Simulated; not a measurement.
The system is GdIn3.

```
CELL_PARAMETERS angstrom
4.63934 0.00000 0.00000
0.00000 4.63934 0.00000
0.00000 0.00000 4.63934
ATOMIC_POSITIONS crystal
Gd 0.00000 0.00000 0.00000
In 0.50000 0.50000 0.00000
In 0.00000 0.50000 0.50000
In 0.50000 0.00000 0.50000
```

The cell comes from a database or a generator and needn't be the stable form of this composition.

| Property | Result |
| --- | --- |
| Program | unnamed code |
| Task | relaxation of cell and atoms |
| Functional | revPBE |
| Potentials or basis | built-in PAW |
| Cutoff | 420 eV (not typed: the program's choice for these potentials) |
| k mesh | 5 × 5 × 5 |
| Occupations | fermi-dirac, width 0.05 eV |
| Spin | collinear spin, ferromagnetic start |
| Starting moments | [7.0, 0.0, 0.0, 0.0] μB |

At the start: volume 24.96 Å³/atom.

Problem. Where does the relaxation end?

Solution. It ends after 5 steps and the volume is 26.23 Å³/atom (+5.1 %); space group Pm-3m (No. 221, to 0.05 Å); moment 6.91 μB per cell.

Step by step:
```csv
step,energy change (eV),largest force (eV/Å),volume (Å³)
1,0.0000,0.0000,99.85
2,-0.0339,0.0000,106.44
3,-0.0372,0.0000,105.10
4,-0.0373,0.0000,104.93
5,-0.0388,0.0000,104.93
```

Final structure:
```yaml
crystal:
  lattice:
    - [4.71671, 0.00000, 0.00000]
    - [0.00000, 4.71671, 0.00000]
    - [0.00000, 0.00000, 4.71671]
  atoms:
    - { symbol: Gd, position: [0.00000, 0.00000, 0.00000] }
    - { symbol: In, position: [0.50000, 0.50000, 0.00000] }
    - { symbol: In, position: [0.00000, 0.50000, 0.50000] }
    - { symbol: In, position: [0.50000, 0.00000, 0.50000] }
```

Caveat: the plane-wave basis is chosen anew once the cell has moved, so the energies of steps on either side of that aren't comparable; without U or exact exchange the f levels are misplaced, which can shift volumes; the PAW data sets come from PBE, with cores solved anew for the run's functional, which leaves a small shift of forces and pressure.

Run time: the revPBE cell relaxation behind this (4 atoms in its input) needed 15 s (wall time) on 2 threads of Arm Neoverse V2, with a peak memory of 0.42 GiB. Command: `dft run input.yaml --threads 2 --pin off --max-ram 5632MiB --backend cpu --events-out ev --progress --plain --runs-dir out`. The host was shared, and the program was a development build.
